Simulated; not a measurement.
A plane-wave DFT run (scalar-relativistic PAW potentials unless the input names others): input and command.

```yaml
crystal:
  lattice:
    - [-1.8255851467, 1.8255851467, 1.9192048979]
    - [1.8255851467, -1.8255851467, 1.9192048979]
    - [1.8255851467, 1.8255851467, -1.9192048979]
  atoms:
    - { symbol: Sn, position: [0.0, 0.0, 0.0] }
basis:
  ecutwfc: 420
kpoints:
  mp_grid: { grid: [22, 22, 22] }
hamiltonian:
  xc: pbesol
scf:
  occupations: { method: gaussian, width: 0.15 }
  max_iter: 1
output:
  forces: true
  eigenvalues: true
  stress: true
```

```bash
dft run input.yaml --threads 2 --pin off --max-ram 5120MiB --backend cpu --events-out ev --progress --plain --runs-dir out
```

Abridged log:
```
Basis set: ecut = 420 eV, 507 PW (Γ), exchange–correlation on 48×48×48 points (8 copies of the dense FFT grid, shifted against one another)
Bands: 11, of which v1, the nominal top of the filled ones, is band 7 counted from 1 (6 counted from 0)
Symmetry: 16 space group operations
k-points: 834 of 10648
SCF iter   1: F=—  HF=-5949.753902 eV  |F-HF|=—  |Δ(HF+E_count)|=         —  Δρ=2.94e-3  dr2=1.32e-3  ethr=1.77e-3  ⟨swp⟩=3.7  Hψ=101333  notcnv=0
```

**Question.** Find the fault.

**Answer.** The fault is too few SCF iterations (scf.max_iter: not typed → 1, the first being the value of the sound run). Setting it back cures it. The log, from which this was withheld above, says: «Error: did not converge after 1 iterations: dr2 = 1.32e-3 (threshold 1.00e-7), under the density mixer `msr1`, which `scf.mixing.algorithm: auto` chose by the deck's other keys (type `scf.mixing.algorithm: msr1` to keep it); raise `scf.max_iter`, which need not help a stalled SCF, or adjust the mixing (`scf.mixing`) or, under a smearing, its width (`scf.occupations.width` …» The run stopped without converging. A reference run from the same start on usual settings converged with pressure 1.26 GPa, largest force 0.000 eV/Å, no gap on the mesh.

The run took 7.2 s on 2 threads of Intel(R) Xeon(R) Processor @ 2.50GHz (Skylake/Cascade Lake), on a shared host, peak memory 0.48 GiB.